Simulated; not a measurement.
# CaHI: the band gap up the ladder of functionals

One table from this session's results is given with a row withheld; the runs are named, their logs left out.

The runs shown are made with an electronic-structure code. PAW datasets, plane waves. (Simulation; spin polarisation is off.)

## The cell

The cell was relaxed beforehand with r2SCAN+rVV10.

It is tetragonal, P4/nmm (No. 129); a = 4.002 Å, c = 8.764 Å in the conventional setting, 23.40 Å³ an atom. Around Ca lie 4 H at 2.34 Å and 4 I at 3.24 Å; around H lie 4 Ca at 2.34 Å and 4 I at 3.43 Å; around I lie 4 Ca at 3.24 Å and 4 H at 3.43 Å.

The structure in full:

```cif
data_structure
_symmetry_space_group_name_H-M 'P4/nmm:1'
_symmetry_Int_Tables_number 129
_cell_length_a 4.0024
_cell_length_b 4.0024
_cell_length_c 8.7645
_cell_angle_alpha 90.000
_cell_angle_beta 90.000
_cell_angle_gamma 90.000
_cell_volume 140.40
loop_
_atom_site_label
_atom_site_type_symbol
_atom_site_symmetry_multiplicity
_atom_site_Wyckoff_symbol
_atom_site_fract_x
_atom_site_fract_y
_atom_site_fract_z
_atom_site_occupancy
Ca1 Ca 2 c 0.00000 0.50000 0.13836 1
H1 H 2 a 0.00000 0.00000 0.00000 1
I1 I 2 c 0.00000 0.50000 0.68229 1
```

Set-up of the first run:

Contents of input.yaml:

```yaml
crystal:
  lattice:
    - [4.0023562609, 0.0, 0.0]
    - [0.0, 4.0023562609, 0.0]
    - [0.0, 0.0, 8.7644543394]
  atoms:
    - { symbol: Ca, position: [0.0, 0.5, 0.1383627666] }
    - { symbol: Ca, position: [0.5, 0.0, 0.8616372334] }
    - { symbol: H, position: [0.0, 0.0, 0.0] }
    - { symbol: H, position: [0.5, 0.5, 0.0] }
    - { symbol: I, position: [0.0, 0.5, 0.6822937799] }
    - { symbol: I, position: [0.5, 0.0, 0.3177062201] }
kpoints:
  mp_grid: { grid: [6, 6, 4] }
  band_path:
    path:
      - [[0.0, 0.0, 0.0], [5.851310022254e-53, 0.5, 2.733225757046e-34], [0.5, 0.5, 1.619549200188e-33], [0.0, 0.0, 0.0], [2.41218613213e-51, 1.266885788546e-51, 0.5], [2.41218613213e-51, 0.5, 0.5], [0.5, 0.5, 0.5], [2.41218613213e-51, 1.266885788546e-51, 0.5]]
      - [[5.851310022254e-53, 0.5, 2.733225757046e-34], [2.41218613213e-51, 0.5, 0.5]]
      - [[0.5, 0.5, 1.619549200188e-33], [0.5, 0.5, 0.5]]
    npoints: 10
hamiltonian:
  xc: pbe
scf:
  occupations: { method: fermi_dirac, width: 0.02 }
  n_extra_bands: 5
output:
  forces: true
  stress: true
  eigenvalues: true
  write_density: true
  write_potential: true
  elf: true
  volumetric_format: npy
```

Command:

```sh
dft run input.yaml --threads 2 --pin off --max-ram 18432MiB --backend cpu --events-out ev --progress --plain --runs-dir out
```

Steps of the session up to this table: Band structure with PBE; Single point with r2SCAN; HSE06 at the same geometry; Single point with PBE+SOC; PBE0; LDA; Single point with DDH-PBE0; Hartree-Fock at the same geometry.

One of the session's tables, all rows but one given; the rest of the session is left out.

```
       level  gap (eV)
         PBE         ?
      r2SCAN      3.66
       HSE06      4.11
     PBE+SOC      2.96
        PBE0      4.81
         LDA      2.92
    DDH-PBE0      4.61
Hartree-Fock     10.26
```

Q: Estimate the row for PBE from the others.

The run gave: gap (eV): 3.16. In the column «gap (eV)» it lies between PBE+SOC (2.96) and r2SCAN (3.66).

Meshes: PBE 6×6×4, r2SCAN 6×6×4, HSE06 4×4×2, PBE+SOC 6×6×4, PBE0 4×4×2, LDA 6×6×4, DDH-PBE0 4×4×2, Hartree-Fock 4×4×2

The gap runs from 2.92 eV (LDA) to 10.26 eV (Hartree-Fock). PBE reaches 77 % of the HSE06 value, and r2SCAN 89 %. PBE0 lies 0.70 eV above HSE06, which differs from it by screening the long-range exchange.

To keep in mind: Warnings in the runs' records: stress exchange threshold loose, stress scf threshold loose.

Cost: 8 timed runs behind this (inputs of 6 atoms) needed 4 s to 1.8 min of wall time each (median 55 s), on 2 threads of AMD EPYC 7R13 (Zen 3), plus one NVIDIA H100 GPU for 5 of the runs. Of these: LDA single point, 4 s on 2 threads; PBE band structure, 7.4 s on 2 threads; r2SCAN single point, 7.9 s on 2 threads; PBE0 single point, 74 s on one NVIDIA H100 GPU, with 2 threads; HSE06 single point, 76 s on one NVIDIA H100 GPU, with 2 threads. This isn't a like-for-like benchmark. The hosts were shared with other jobs. The program was a development build.
